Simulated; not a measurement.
CsBr: energy along a strain

CsBr, Pm-3m, a = 4.286 Å (as given, not relaxed at this level: 0.4 GPa). The program: r2SCAN, PAW, 500 eV, Γ-centred 6×6×6 mesh on 2 atoms, Gaussian smearing 0.05 eV; no spin polarisation. Cell vectors (Å): 4.286 0.000 0.000; 0.000 4.286 0.000; 0.000 0.000 4.286. The cell is strained by x per cent times the pattern (0 0 0 0 0 1) in the order xx yy zz yz xz xy (engineering shears), with fractional coordinates held. y is the free energy over the start, V0 = 39.366 Å³/atom. Symmetry makes y even in x.

| x (%) | y (meV/atom) |
| --- | --- |
| -4.00 | 1.93 |
| -2.00 | 0.48 |
| 0.00 | 0.00 |
| 0.50 | 0.03 |
| 1.00 | ? |
| 1.50 | 0.27 |
| 2.50 | 0.76 |
| 3.00 | 1.09 |
| 3.50 | 1.48 |

Question: Fit y = c2 x² + c4 x⁴ to the other rows, get the stiffness along the pattern, and predict the missing energy.

Answer: Least squares on the rows shown. y = 0.1213 x² − 3.950×10⁻⁵ x⁴. The clamped-ion stiffness p·C·p = 2 × 1.213 eV × 160.2 / 39.366 Å³ = 9.9 GPa, which is C66 in these axes (C44 of the cubic crystal) (second derivative at the start, which stands under stress). At x = 1.00 the fit asked for gives 0.12 meV/atom. The run gave 0.12 meV/atom, the same to the digits shown.

Cost: 9 of the runs behind this (r2SCAN single point; inputs of 2 atoms) took 5.4 to 8.3 s of wall time each (median 5.9 s), on one thread of AMD EPYC 7R43 (Zen 3) or Arm Neoverse N1. The hosts were shared with other jobs. The program was a development build.
